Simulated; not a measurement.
KNiF3: the effect of functional

KNiF3:

```
CELL_PARAMETERS angstrom
4.00000 0.00000 0.00000
0.00000 4.00000 0.00000
0.00000 0.00000 4.00000
ATOMIC_POSITIONS crystal
Ni 0.50000 0.50000 0.50000
K 0.00000 0.00000 0.00000
F 0.50000 0.00000 0.50000
F 0.00000 0.50000 0.50000
F 0.50000 0.50000 0.00000
```

Alike in all runs:

```yaml
Program: an electronic-structure code
Task: band structure
Potentials_or_basis: built-in PAW
Cutoff: "420 eV (not typed: the program's choice for these potentials)"
k_mesh: 7 × 7 × 7
Occupations: fermi-dirac, width 0.05 eV
Spin: collinear spin, ferromagnetic start
Starting_moments: "[1.0, 0.0, 0.0, 0.0, 0.0] μB"
```

One run gave: gap on the mesh none; pressure -5.6 GPa; moment 1.91 μB. Which functional did it use?
A. PBEsol
B. LDA
C. PBE

B.

```csv
functional,gap on the mesh (eV),pressure (GPa),moment (μB)
LDA,none,-5.6,1.91
PBE,0.81,5.1,2.00
PBEsol,0.55,0.1,2.00
```

Caveats: a cell with one magnetic atom can't hold antiferromagnetic order, which such compounds often take; the PAW data sets come from PBE, with cores solved anew for the run's functional, which leaves a small shift of forces and pressure (some runs); the k mesh misses the band edges, so the gap on the mesh is wider than the one along the path (some runs); semilocal functionals often make such compounds metallic where correlation or magnetic order opens a gap, which also shifts bond lengths (some runs).

A gap of «none» marks a metal or a gap under the smearing width.

Wall-clock times with 5 atoms in the input: PBE band structure, 12 s on 2 threads of Intel Xeon at 2.7 GHz; PBEsol band structure, 21 s on 2 threads of Intel Xeon at 2.7 GHz; LDA band structure, 38 s on one thread of Intel Xeon at 2.3 GHz. The times give a sense of scale, and aren't a controlled comparison. The hosts were shared with other jobs. The program was a development build.
